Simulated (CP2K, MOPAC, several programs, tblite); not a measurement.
Energy against volume for a 4-atom cell of AlGaP2 (P-4m2) from a materials database, at fixed shape and fractional coordinates, computed by several methods (PBE and r2SCAN, where shown, with plane waves in the unnamed code); the cell shown is that of r2SCAN. With free coordinates or axes held, a curve is too stiff, and on another method's shape its minimum isn't the method's own volume. It is tetragonal, P-4m2 (No. 115); a = 3.868 Å, c = 5.459 Å in the conventional setting, 20.42 Å³ an atom. Al has 4 P at 2.37 Å; Ga has 4 P at 2.37 Å; P has 2 Al at 2.37 Å and 2 Ga at 2.37 Å. (Simulation; spin polarisation is off.) Energies count from each curve's lowest point; fits are third-order Birch-Murnaghan.

Space group P-4m2 (No. 115). a = 3.868 Å, b = 3.868 Å, c = 5.459 Å, α = 90.00°, β = 90.00°, γ = 90.00°

| atom | site | symmetry | x | y | z |
| --- | --- | --- | --- | --- | --- |
| Al | 1c | -4m2 | 0.5000 | 0.5000 | 0.5000 |
| Ga | 1a | -4m2 | 0.0000 | 0.0000 | 0.0000 |
| P | 2g | 2mm. | 0.0000 | 0.5000 | 0.2502 |

GFN1-xTB (tblite), on the shape of the cell shown, as a cluster of 72 atoms at the zone centre:

| V (Å³/atom) | E (meV/atom) |
| --- | --- |
| 17.966 | 235.46 |
| 19.191 | 101.04 |
| 20.416 | 31.91 |
| 21.641 | 5.45 |
| 22.866 | 0.00 |

This method gives a far smaller gap than DFT, or none.
The lowest point is an end point, so the minimum isn't bracketed.

PM7 (MOPAC), on the shape of the cell shown, as a cluster of 72 atoms at the zone centre:
```tsv
V (Å³/atom)	E (meV/atom)
17.966	1185.51
19.191	688.57
20.416	354.23
21.641	134.80
22.866	0.00
```
The lowest point is an end point, so the minimum isn't bracketed.

Question: GFN2-xTB (tblite), on the shape of the cell shown, as a cluster of 72 atoms at the zone centre, gives
```csv
V (Å³/atom),E (meV/atom)
17.966,191.83
19.191,77.05
20.416,19.08
21.641,0.00
22.866,9.21
```
What equilibrium volume and bulk modulus follow?

Answer: V₀ = 21.79 Å³ an atom and B₀ = 61 GPa.

PBE/DZVP (CP2K), on the shape of the cell shown:

| V (Å³/atom) | E (meV/atom) |
| --- | --- |
| 17.966 | 136.68 |
| 19.191 | 40.65 |
| 20.416 | 0.00 |
| 21.641 | 1.04 |
| 22.866 | 35.59 |

V₀ = 20.97 Å³ an atom and B₀ = 84 GPa.

PBE/SZV (CP2K), on the shape of the cell shown:

| V (Å³/atom) | E (meV/atom) |
| --- | --- |
| 17.966 | 241.09 |
| 19.191 | 101.75 |
| 20.416 | 26.57 |
| 21.641 | 0.00 |
| 22.866 | 12.34 |

V₀ = 21.82 Å³ an atom and B₀ = 86 GPa.

Wall times, where recorded: PBE single point in CP2K (10 runs, 4 atoms), 4.8 to 14 s each on 2 threads. They ran on Intel Xeon Platinum 8488C (Sapphire Rapids). The times give a sense of scale. The hosts were shared with other jobs.
